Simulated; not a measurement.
**GaAs: energy along a strain**

GaAs, F-43m, a = 5.654 Å (as given, not relaxed at this level: 3.3 GPa). The program: PBE, PAW, 420 eV, Γ-centred 10×10×10 mesh on 2 atoms, Gaussian smearing 0.05 eV; no spin polarisation. Cell vectors (Å): 0.000 2.827 2.827; 2.827 0.000 2.827; 2.827 2.827 0.000. The cell is strained by x per cent times the pattern (0 0 0 0 1 0) in the order xx yy zz yz xz xy (engineering shears), with fractional coordinates held. y is the free energy over the start, V0 = 22.590 Å³/atom. Symmetry makes y even in x. Points with a strain past 8.5 % were computed too (4) and aren't used here.

| x (%) | y (meV/atom) |
| --- | --- |
| -7.50 | 31.95 |
| 0.00 | 0.00 |
| 1.87 | 1.97 |
| 3.75 | 7.95 |
| 5.62 | ? |

Problem. Fit y = c2 x² + c4 x⁴ to the other rows, get the stiffness along the pattern, and predict the missing energy.

Solution. Least squares on the rows shown. y = 0.56432 x² + 6.5425×10⁻⁵ x⁴. The clamped-ion stiffness p·C·p = 2 × 5.643 eV × 160.2 / 22.590 Å³ = 80 GPa, which is C55 in these axes (C44 of the cubic crystal) (second derivative at the start, which stands under stress). At x = 5.62 the fit asked for gives 17.89 meV/atom. The run gave 17.89 meV/atom, the same to the digits shown.

The energy rises almost purely quadratically with shear, and the quartic term is only a small correction even at the largest strain shown. The resistance comes from the directional sp³ bonds. With the fractional coordinates held, this shear stretches two of the four bonds around each atom and shortens the other two, while also bending the angles between them. In a real crystal the Ga and As sublattices would shift against each other, relieving much of the bond-length change at the cost of further bending, which is softer. The 80 GPa is therefore an upper bound on the relaxed-ion curvature at this same cell, and it lies well above the measured C44 of GaAs, as expected when that internal displacement is blocked.

The match at the withheld strain shows that the energy curve is smooth and well interpolated, but it doesn't test the accuracy of the elastic constant itself. How much the sublattice shift would soften the shear can't be obtained from these energies.

Run times: 9 of the runs behind this (PBE single point; inputs of 2 atoms) needed 4.1 to 13 s of wall time each (median 10 s), on one thread of Arm Neoverse V1 or Intel Xeon Platinum 8259CL (Skylake/Cascade Lake). Launch command: `dft run input.yaml --threads 1 --pin off --max-ram 2560MiB --backend cpu --events-out ev --progress --plain --runs-dir out`. The hosts were shared with other jobs. The program was a development build.
